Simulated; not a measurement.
## GaSb: excitons and shallow donors from band masses and screening

The calculation used DFT r2SCAN, scalar-relativistic, plane waves, PAW.

Settings: cutoff 500 eV, Γ-centred mesh 10×10×10 on the computed 2-atom cell, Gaussian smearing of 0.02 eV; no spin polarisation.

Relaxed cell: F-43m, a = 6.132 Å, b = 6.132 Å, c = 6.132 Å, α = 90.00°, β = 90.00°, γ = 90.00°, 2 atoms in the primitive cell.

The calculation gives a Kohn–Sham gap of 0.41 eV, an electron mass of 0.0254 mₑ and a hole mass of 0.063 mₑ (harmonic means over x, y, z and over the bands degenerate at each edge), and ε∞ = 15.64 (independent particles, mean of the diagonal).

Question: Estimate the binding energy and radius of a Wannier–Mott exciton and of a shallow donor, and say whether the hydrogenic model can hold.

Answer: The reduced mass is μ = mₙmₕ/(mₙ + mₕ) = 0.0181 mₑ, with mₙ and mₕ the band masses. With E_b = 13.606 eV × μ/ε² and a = 0.529 Å × ε/μ (μ in mₑ) the exciton has E_b = 1.0 meV and a = 457 Å. For a donor μ is the electron mass: 1.4 meV and 326 Å. The exciton's radius is 105 times the shortest lattice vector (4.34 Å), so the continuum picture is reasonable. In a polar crystal the ions screen too, so a state bound more weakly than an optical phonon feels the larger static constant, which lowers the energy and widens the orbit. The other way, the small Kohn–Sham gap and the missing local fields make ε∞ too large and the masses tend to be too light, which underbinds.

Spin-orbit coupling is left out, which matters for the bands of heavy elements.

Cost: 3 of the runs behind this (inputs of 2 atoms) took 15 s to 2.3 min of wall time each, on one thread of Arm Neoverse V1. Of these: r2SCAN single point, 66 s. Launch command: `dft run input.yaml --threads 1 --pin off --max-ram 2560MiB --backend cpu --events-out ev --progress --plain --runs-dir out`. The hosts were shared, so the times are rough. The program was a development build.
